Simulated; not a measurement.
**TiRh: the effect of functional**

Crystal: TiRh.

```
Rh Ti
1.0
     3.13583    0.00000    0.00000
     0.00000    3.13583    0.00000
     0.00000    0.00000    3.13583
Rh Ti
1 1
Cartesian
  0.0000 0.0000 0.0000
  1.5679 1.5679 1.5679
```

The cell comes from a database or a generator and needn't be the stable form of this composition.

The cell isn't the ideal one: volume scaled by 1.02.

Alike in all runs:

| Quantity | Value |
| --- | --- |
| Program | unnamed code |
| Task | single point |
| Potentials or basis | all-electron LAPW, scalar-relativistic |
| Basis error allowed | 0.001 eV/atom |
| k mesh | 9 × 9 × 9 |
| Occupations | fermi-dirac, width 0.05 eV |
| Spin | no spin polarisation |

| functional | cutoff | pressure (GPa) |
| --- | --- | --- |
| LDA | 259 eV (chosen from the basis error) | ? |
| PBEsol | 259 eV (chosen from the basis error) | -11.2 |
| r2SCAN | 260 eV (chosen from the basis error) | -8.0 |

Task: What does the run with functional LDA give?

Result: Pressure -16.1 GPa.

Wall time of the runs with 2 atoms in the input: PBEsol single point, 7.1 s; LDA single point, 7.3 s; r2SCAN single point, 9.6 s. They ran on one thread of AMD EPYC 7R43 (Zen 3). The times give a sense of scale, and aren't a controlled comparison. The hosts were shared, and the program was a development build.
